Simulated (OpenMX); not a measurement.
PbO (Litharge):

```
Pb O
1.0
     3.99000    0.00000    0.00000
     0.00000    3.99000    0.00000
     0.00000    0.00000    5.01000
Pb O
2 2
Direct
  0.50000 0.00000 0.76000
  0.00000 0.50000 0.24000
  0.50000 0.50000 0.00000
  0.00000 0.00000 0.00000
```

Program: OpenMX 3.8.5. Alike in all runs: task band structure; no spin polarisation; cell as given; smearing fermi-dirac 0.05 eV.

Order these runs on this cell by their pressure, lowest first.
A. level PBE; potentials or basis OpenMX 2013 PBE set, Pb8.0-s3p2d2f1, O6.0-s2p2d1, grid cutoff 500 Ry; k mesh 5 × 5 × 5
B. level LDA; potentials or basis OpenMX 2013 LDA set, Pb8.0-s3p2d2f1, O6.0-s2p2d1, grid cutoff 500 Ry; k mesh 7 × 7 × 7
C. level PBE; potentials or basis OpenMX 2013 PBE set, Pb8.0-s3p2d2, O6.0-s2p2, grid cutoff 500 Ry; k mesh 5 × 5 × 5

B (-2.1 GPa), A (4.2 GPa), C (7.3 GPa).

Caveats: the basis of atomic orbitals isn't converged, which shifts pressures, moduli and gaps.

Wall time of the runs with 4 atoms in the input: LDA band structure, 4.5 min on one thread of Arm Neoverse V2; PBE band structure (2 runs), 3.7 to 7.4 min each on one thread of Intel Xeon 6975P-C (Granite Rapids). This isn't a like-for-like benchmark. The hosts were shared with other jobs, which can slow a run.
